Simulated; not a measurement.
## Debugging a calculation of TiPt

The input below was meant for crystalline TiPt, with PBE, plane waves and PAW.

```yaml
crystal:
  lattice:
    - [3.192, 0.0, 0.0]
    - [0.0, 3.192, 0.0]
    - [0.0, 0.0, 3.192]
  atoms:
    - { symbol: Ti, position: [0.5, 0.5, 0.5] }
    - { symbol: Pt, position: [0.0, 0.0, 0.0], spin: 2.0 }
basis:
  ecutwfc: 420
kpoints:
  mp_grid: { grid: [14, 14, 14] }
hamiltonian:
  xc: pbe
scf:
  occupations: { method: gaussian, width: 0.1 }
output:
  forces: true
  stress: true
  eigenvalues: true
  populations: true
magnetization:
  spin_polarized: false
```

The program printed:

```text
Error: inconsistent input (magnetization.spin_polarized): false but per-atom `spin:`, `per_species`, `initial_magnetization`, `magnetic_field`, or `spin_locking` is set
```

Task: Which fault does the input hold?
A. Starting moments without spin polarisation
B. An unconverged density accepted at the iteration limit
C. Lattice vectors in bohr read as angstrom
D. An SCF threshold too tight for the iterations allowed
E. A smearing wider than the gap allows

Result: A. Moments need two spin channels. The cure is the moments removed, as this run is meant to be without spin (a magnetic crystal would need spin polarisation switched on instead).

The change to the input:

```diff
 crystal:
   atoms:
-    - { symbol: Pt, position: [0.0, 0.0, 0.0], spin: 2.0 }
+    - { symbol: Pt, position: [0.0, 0.0, 0.0] }
-magnetization:
-  spin_polarized: false
```

The mended run converges, with no gap, a pressure of -2.13 GPa.